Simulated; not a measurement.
## Cu on a Cd site in CdTe, calculated

Level of theory: PBE, collinear spin where a state has unpaired electrons to hold, scalar-relativistic; plane waves to 420 eV (PAW set soft_2), k-mesh 2×2×2 shifted by half a step.

The relaxed host crystal (Kohn–Sham gap 0.58 eV over the whole zone):

```cif
data_structure
_symmetry_space_group_name_H-M 'P 1'
_symmetry_Int_Tables_number 1
_cell_length_a 4.6811
_cell_length_b 4.6811
_cell_length_c 4.6811
_cell_angle_alpha 60.000
_cell_angle_beta 60.000
_cell_angle_gamma 60.000
_cell_volume 72.53
loop_
_atom_site_label
_atom_site_type_symbol
_atom_site_fract_x
_atom_site_fract_y
_atom_site_fract_z
_atom_site_occupancy
Cd1 Cd 0.00000 0.00000 0.00000 1
Te1 Te 0.25000 0.25000 0.25000 1
```

Supercell of 32 atoms, rows of the matrix [[1,1,1],[1,-3,1],[1,1,-3]] times the cell vectors; Cu on a Cd site at (0.000, 0.000, 0.000) in fractions of the cell above. Atoms are relaxed at the host's cell; charged cells sit in a uniform background.

The defect was relaxed in the charges 0, -1. Distances from the Cu atom (Å), by shell of the perfect crystal:

| shell | perfect crystal | state A | state B |
| --- | --- | --- | --- |
| 4 Te | 2.87 | 2.65 | 2.64 |

| state | moment of the cell (μB) | moment on Cu (μB) | gap of the cell on the mesh (eV) | carriers |
| --- | --- | --- | --- | --- |
| A | 1.00 | 0.19 | 0.00 | in a band of the host or near its edge |
| B | 0.00 | 0.00 | 1.79 | none in the bands |

On this mesh the host's own supercell has a gap of 2.17 eV.

Q: Which state has which charge?

A: A has charge 0; B has charge -1.

Q: What do these numbers say about the valence and the carriers?

A: At charge 0 a carrier lies in a band of the host or at its edge (levels aligned by the semicore states), so it isn't shown to be bound to the defect (semilocal functionals spread carriers too far and can miss a bound one), and no level is taken from that state.

No formation energy is given for the neutral state, since the neutral cell holds a carrier in a band.

No transition between neighbouring charges can be given. Lowest charge for a Fermi level at mid gap: -1, at the conduction band bottom: -1 (among the charges 0, -1). With the Fermi level at the valence band top the state -1 costs 1.65 eV, and 1.36 eV with the Fermi level at mid gap, which lies 0.29 eV above the valence band top; atoms are taken from and to the elements' standard states.

Caveats: semilocal functionals make gaps too small, which shifts levels too; small supercell, so energies and levels can be off by tenths of an eV; the atoms kept the symmetry of the start, so a distorted state could lie lower; the program doubts the potential alignment, as is usual in cells this small.

Copper on the cadmium site behaves as a single acceptor: Cu(I) brings one valence electron fewer than the Cd(II) it replaces. The negative state, with no moment, fits a closed 3d shell. In the neutral cell only 0.19 of the 1.00 μB sits on copper, which suggests a hole mainly of Te 5p character with some Cu 3d admixture, rather than Cu(II).

The Cu–Te distances support this. They shrink from 2.87 Å to 2.65 and 2.64 Å because Cu(I) is smaller than Cd(II), yet hardly respond to the charge, as expected if the electron fills a delocalised valence state.

Experiment knows this defect as an acceptor that binds its hole. The lack of a demonstrably bound hole here doesn't contradict that, since acceptor states of neighbouring images probably overlap and broaden into a band. The cost of 1.65 eV refers to cadmium metal, the cadmium-rich limit; at a fixed copper chemical potential, cadmium-poor conditions would make the substitution easier.

Time and hardware: 6 of the runs behind this took 2.1 s to 5.4 min of wall time each (median 24 s), on 8 threads of Arm Neoverse V1. Of these: PBE cell relaxation (2 atoms), 2.9 s; PBE phonon run, 15 s; PBE single point (32 atoms), 32 s; PBE relaxation (2 runs, 32 atoms), 97 s to 5.4 min each. Launch command: `dft run input.yaml --threads 8 --pin off --max-ram 16384MiB --backend cpu --events-out ev --progress --plain --runs-dir out`. Each time covers all that its run computed. The machines were shared, so the times are rough. The program was a development build.
